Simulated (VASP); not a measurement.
The system is CsMg3.

```
Cs Mg
1.0
     3.75260    0.00000    0.00000
     0.00000    4.90076    0.00000
     0.00000    0.00000    8.43452
Cs Mg
1 3
Direct
  0.50000 0.00000 0.13759
  0.50000 0.50000 0.74904
  0.00000 0.50000 0.44918
  0.00000 0.00000 0.66419
```

The cell comes from a database or a generator and needn't be the stable form of this composition.

* Program: VASP 6.6.1
* Task: relaxation of cell and atoms
* Functional: AM05
* Potentials or basis: VASP PAW PBE potentials, release 64 (Cs_sv, Mg)
* Cutoff: 600 eV
* k mesh: 5 × 5 × 3
* Occupations: fermi-dirac, width 0.05 eV
* Spin: no spin polarisation

At the start: pressure -0.5 GPa; volume 38.78 Å³/atom.

Question: Where does the relaxation end?

Answer: Over 18 steps the energy falls by 14.0 meV/atom and the volume is 36.45 Å³/atom (-6.0 %); space group Pmm2 (No. 25, to 0.05 Å).

The path:
```csv
step,energy change (eV),largest force (eV/Å),pressure (GPa),volume (Å³)
1,0.0000,0.0765,-0.51,155.12
2,-0.0277,0.0467,-0.33,152.36
3,-0.0476,0.0763,-0.01,148.23
4,-0.0480,0.0895,0.05,147.54
5,-0.0480,0.0865,0.04,147.69
6,-0.0490,0.0696,-0.01,147.89
7,-0.0502,0.0211,-0.15,148.46
8,-0.0510,0.0231,-0.13,148.05
9,-0.0526,0.0349,-0.06,146.82
10,-0.0528,0.0591,0.10,144.36
11,-0.0532,0.0489,0.03,145.48
12,-0.0539,0.0408,0.03,145.42
13,-0.0554,0.0333,0.04,145.24
14,-0.0520,0.0807,0.08,144.80
15,-0.0555,0.0383,0.04,145.18
16,-0.0559,0.0300,-0.02,145.73
17,-0.0559,0.0269,-0.05,145.94
18,-0.0562,0.0167,-0.03,145.82
```

Final structure:
```
Cs Mg
1.0
     3.57648    0.00000    0.00000
     0.00000    5.09194    0.00000
     0.00000    0.00000    8.00714
Cs Mg
1 3
Direct
  0.50000 0.00000 0.13646
  0.50000 0.50000 0.75584
  0.00000 0.50000 0.44678
  0.00000 0.00000 0.66091
```

Caveat: the PAW data sets were made with another functional, which shifts forces and pressure a little.

Run time: the AM05 cell relaxation behind this (4 atoms in its input) took 4.2 min (wall time) on one MPI rank of Intel Xeon 6975P-C (Granite Rapids). Launch command: `mpirun -np 1 vasp_std > vasp.out`. The host was shared with other jobs, which can slow a run.
